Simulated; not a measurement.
Notes on H2O

```xyz
12
Lattice="0.0000 4.7001 0.0000 4.7001 0.0000 0.0000 2.3500 2.3500 -3.4176" Properties=species:S:1:pos:R:3 pbc="T T T"
O     2.3500    3.5250   -2.7006
O     2.3500    1.1750   -0.9918
O     4.7001    3.5250   -0.7170
O     4.7001    5.8751   -2.4258
H     2.3500    4.2944   -2.0970
H     1.5806    1.1750   -0.3882
H     2.3500    2.7556   -2.0970
H     3.1194    1.1750   -0.3882
H     4.7001    2.7556   -1.3205
H     3.9307    5.8751   -3.0293
H     4.7001    4.2944   -1.3205
H     5.4695    5.8751   -3.0293
```

The numbers come from plane-wave PAW DFT: r2SCAN, no spin polarisation, 500 eV, 8×8×8 Γ-centred k points, fermi-dirac occupations (width 0.1 eV). Nothing was relaxed.

- Electronic structure: The gap is 6.13 eV, indirect (the least direct gap found is 6.43 eV).
- Band edges: Within 0.7 eV of the edges, the states project mainly on O p (99 %) below the gap and on H s (63 %) and O s (29 %) above it.
- Stress: The pressure is 0.3 GPa (compression positive), so with the atoms held at these fractions the cell is close to zero pressure. The principal stresses -0.6, 0.7, 0.7 GPa differ, so its shape would change too.
- Formation energy: -1.03 eV an atom against the elements' usual phases (free molecules for gases, crystals otherwise, with no correction for O₂ or N₂), so it is bound against them; other compounds may still compete. Relaxing would lower it.
- Charges: Bader charges in e: H +0.62, O -1.23. In the mean H gives up most and O takes most.
- Forces: The largest is on O1 (and as large on other atoms): 0.26 eV/Å, components (0.00, 0.00, 0.26). It makes 52° with the line to a nearest neighbour, H7 at 0.98 Å.

Origin: a database entry at a rescaled volume.

Run time: the run behind this (12 atoms in its input) took 2 min of wall time on one thread (processor not recorded). Launch command: `dft run input.yaml --threads 1 --pin off --max-ram 2560MiB --backend cpu --events-out ev --progress --plain --runs-dir out`. The program was a development build.
